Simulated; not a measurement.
Runs of the program on MnIr. The structure is trigonal, space group R-3m (No. 166). The conventional cell has a = 2.649 Å, b = 2.649 Å, c = 12.720 Å, α = 90.00°, β = 90.00°, γ = 120.00°. Ir (site symmetry -3m) is surrounded by 6 Mn at 2.61 Å and 6 Ir at 2.65 Å. Mn (site symmetry -3m) is surrounded by 6 Ir at 2.61 Å and 6 Mn at 2.65 Å. The cell comes from a database or a generator and needn't be the stable form of this composition.

| task | level | U | k mesh | cutoff (eV) | basis error allowed | gap on the mesh (eV) | pressure (GPa) | moment (μB) |
| --- | --- | --- | --- | --- | --- | --- | --- | --- |
| band structure | PBEsol | - | 12 × 12 × 12 | 300 | 0.001 eV/atom | - | -7.7 | (b) |
| density of states | PBEsol+U | Ir d U = 4 eV, Mn d U = 4 eV | 12 × 12 × 12 | 300 | 0.001 eV/atom | none | 39.2 | 4.52 |
| band structure | LDA | - | 12 × 12 × 12 | 300 | 0.001 eV/atom | - | -17.0 | (a) |
| density of states | PBEsol+U | Ir d U = 6 eV, Mn d U = 6 eV | 12 × 12 × 12 | 300 | 0.001 eV/atom | none | 48.1 | 4.87 |
| band structure | PBEsol | - | 9 × 9 × 9 | 300 | 0.001 eV/atom | - | (c) | 1.21 |
| density of states | PBEsol+U | Ir d U = 2 eV, Mn d U = 2 eV | 12 × 12 × 12 | 300 | 0.001 eV/atom | none | 23.6 | 3.65 |

Alike in all rows: potentials or basis all-electron LAPW, scalar-relativistic; spin collinear, ferromagnetic start; cell as given; smearing fermi-dirac 0.05 eV.

Estimate the missing entries.

(a) 0.66; (b) 1.20; (c) -7.4.

Caveats: the moment fell far below its start of 4 μB, so a state of higher moment may lie lower in energy (some runs); the magnetic state may not be the lowest (some runs); U is the effective U less J, on atomic orbitals that reach past the spheres (some runs); the U is typed as a test and isn't derived for this compound (some runs); the pressure on the cell as given is tens of GPa (some runs); the k mesh is thin for a metal, which can move the energy by tens of meV per atom (some runs).

A k mesh can miss the band edges, and the runs leave out spin-orbit coupling on Ir.

A gap of «none» marks a metal or a gap under the smearing width.

Not every run made on this cell is shown here.

Run times: 6 timed runs behind this (inputs of 2 atoms) took 49 s to 15 min of wall time each (median 4.8 min), on 2 threads of AMD EPYC 7R13 (Zen 3) or Arm Neoverse V1. Of these: PBEsol band structure (2 runs), 49 to 95 s each; LDA band structure, 92 s. Launch command: `dft run input.yaml --threads 2 --pin off --max-ram 6144MiB --backend cpu --events-out ev --progress --plain --runs-dir out`. Each time covers all that its run computed. The hosts were shared, so the times are rough. The program was a development build.
